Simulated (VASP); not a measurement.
## Cr: single point with LDA

The system is Cr.

```
Cr
1.0
    -1.48445    1.48445    1.48445
     1.48445   -1.48445    1.48445
     1.48445    1.48445   -1.48445
Cr
1
Direct
  0.00000 0.00000 0.00000
```

- Program: VASP 6.6.1
- Task: single point
- Functional: LDA
- Potentials or basis: VASP PAW LDA potentials, release 54 (Cr_pv)
- Cutoff: 520 eV
- k mesh: 12 × 12 × 12
- Occupations: gaussian, width 0.02 eV
- Spin: collinear spin, ferromagnetic start
- Starting moments: [3.0] μB
- Further INCAR settings: ALGO = Normal; EDIFF = 1.00e-06; NBANDS = 16

The pressure is -38.1 GPa, the band gap on the k mesh is none (metal or under the smearing width) and the net moment is 0.00 μB per cell. The valence electrons inside the program's atomic spheres are Cr 10.83.

Levels at points of the mesh, in eV from the Fermi level:
Spin up:
```
           k point  band 2  band 3  band 4  band 5  band 6  band 7  band 8  band 9  band 10  band 11
(0.00, 0.00, 0.00)  -42.48  -42.48   -7.34   -0.77   -0.77   -0.77    0.91    0.91     5.29    21.36
(0.50, 0.00, 0.00)  -42.68  -42.48   -3.86   -2.07    0.91    0.93    1.18    2.40     5.29     8.54
(0.50, 0.50, 0.50)  -42.92  -42.92   -3.65   -3.65    2.08    2.08    2.08    5.29     9.54     9.54
```
Spin down:
```csv
k point,band 3,band 4,band 5,band 6,band 7,band 8,band 9,band 10
"(0.00, 0.00, 0.00)",-42.48,-7.34,-0.77,-0.77,-0.77,0.91,0.91,5.29
"(0.50, 0.00, 0.00)",-42.48,-3.86,-2.07,0.91,0.93,1.18,2.40,5.29
"(0.50, 0.50, 0.50)",-42.92,-3.65,-3.65,2.08,2.08,2.08,5.29,9.54
```

It took 20 s on 1 thread of Intel(R) Xeon(R) 6975P-C (Granite Rapids), with other jobs on the host, peak memory 0.13 GiB.

Caveat: the starting moments collapsed, and a magnetic state may lie lower; the pressure on the cell as given is tens of GPa.
